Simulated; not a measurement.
LiCNO (R3m) from a database of computed structures, relaxed with r2SCAN. It is trigonal, R3m (No. 160); conventional cell a = 3.235 Å, c = 14.248 Å, 10.76 Å³ an atom. Li is surrounded by 3 N at 2.15 Å and 3 O at 2.27 Å; C is surrounded by 1 N at 1.18 Å and 1 O at 1.21 Å; N is surrounded by 1 C at 1.18 Å and 3 Li at 2.15 Å; O is surrounded by 1 C at 1.21 Å and 3 Li at 2.27 Å.

```cif
data_structure
_symmetry_space_group_name_H-M 'R3m:H'
_symmetry_Int_Tables_number 160
_cell_length_a 3.2354
_cell_length_b 3.2354
_cell_length_c 14.2476
_cell_angle_alpha 90.000
_cell_angle_beta 90.000
_cell_angle_gamma 120.000
_cell_volume 129.16
loop_
_atom_site_label
_atom_site_type_symbol
_atom_site_symmetry_multiplicity
_atom_site_Wyckoff_symbol
_atom_site_fract_x
_atom_site_fract_y
_atom_site_fract_z
_atom_site_occupancy
Li1 Li 3 a 0.00000 0.00000 0.00658 1
C1 C 3 a 0.33333 0.66667 0.16378 1
N1 N 3 a 0.33333 0.66667 0.08074 1
O1 O 3 a 0.33333 0.66667 0.24891 1
```

3 runs of a plane-wave code on this cell differ in the functional (and in the settings that go with it). Levels are in eV from each run's valence top; v1 is the last filled band, c1 the first empty one.

Run A, mean stress -2.6 GPa (compression positive):

| point | v4 | v3 | v2 | v1 | c1 | c2 |
| --- | --- | --- | --- | --- | --- | --- |
| Γ | -3.97 | -3.38 | -0.15 | -0.15 | 4.57 | 7.97 |
| T | -4.02 | -4.02 | 0.00 | 0.00 | 4.82 | 7.79 |
| H₂ | -5.25 | -3.54 | -1.51 | -1.16 | 6.01 | 6.39 |
| L | -4.31 | -3.35 | -1.82 | -0.77 | 5.56 | 7.76 |
| S₀ | -5.30 | -3.49 | -1.56 | -1.18 | 5.97 | 6.46 |
| F | -4.47 | -3.63 | -1.96 | -0.25 | 5.87 | 6.80 |

Run B, mean stress +3.8 GPa (compression positive):

| point | v4 | v3 | v2 | v1 | c1 | c2 |
| --- | --- | --- | --- | --- | --- | --- |
| Γ | -3.95 | -3.44 | -0.15 | -0.15 | 4.90 | 8.05 |
| T | -4.00 | -4.00 | 0.00 | 0.00 | 5.22 | 7.87 |
| H₂ | -5.18 | -3.61 | -1.48 | -1.13 | 6.16 | 6.52 |
| L | -4.28 | -3.42 | -1.77 | -0.75 | 5.71 | 7.91 |
| S₀ | -5.23 | -3.57 | -1.52 | -1.15 | 6.12 | 6.59 |
| F | -4.44 | -3.72 | -1.91 | -0.25 | 6.01 | 6.92 |

Run C, mean stress -3.3 GPa (compression positive):

| point | v4 | v3 | v2 | v1 | c1 | c2 |
| --- | --- | --- | --- | --- | --- | --- |
| Γ | -4.66 | -4.26 | -0.17 | -0.17 | 8.39 | 12.35 |
| T | -4.72 | -4.72 | 0.00 | 0.00 | 8.67 | 12.12 |
| H₂ | -6.03 | -4.42 | -1.74 | -1.32 | 9.99 | 10.44 |
| L | -5.03 | -4.22 | -2.07 | -0.85 | 9.45 | 11.73 |
| S₀ | -6.08 | -4.38 | -1.77 | -1.35 | 9.95 | 10.52 |
| F | -5.21 | -4.55 | -2.23 | -0.30 | 9.83 | 10.95 |

Question: Match the runs to LDA, PBE, DDH-PBE0.

Answer: A is LDA, B is PBE, C is DDH-PBE0. In order of the gap: LDA 4.57, PBE 4.90, DDH-PBE0 8.39 eV.

The values are computed, spin-unpolarised, and not measurements.

The stress of a hybrid is loosely converged in these runs.

Cost: 6 timed runs behind this (inputs of 4 atoms) took 7.4 s to 5.8 min of wall time each (median 41 s), on 2 threads of Arm Neoverse N1. For example: LDA single point, 7.4 s; PBE band structure, 8.8 s; PBE relaxation, 36 s; r2SCAN relaxation, 62 s. Launch command: `dft run input.yaml --threads 2 --pin off --max-ram 2211MiB --backend cpu --events-out ev --progress --plain --runs-dir out`. The times give a sense of scale, and aren't a controlled comparison. The hosts were shared, and the program was a development build.
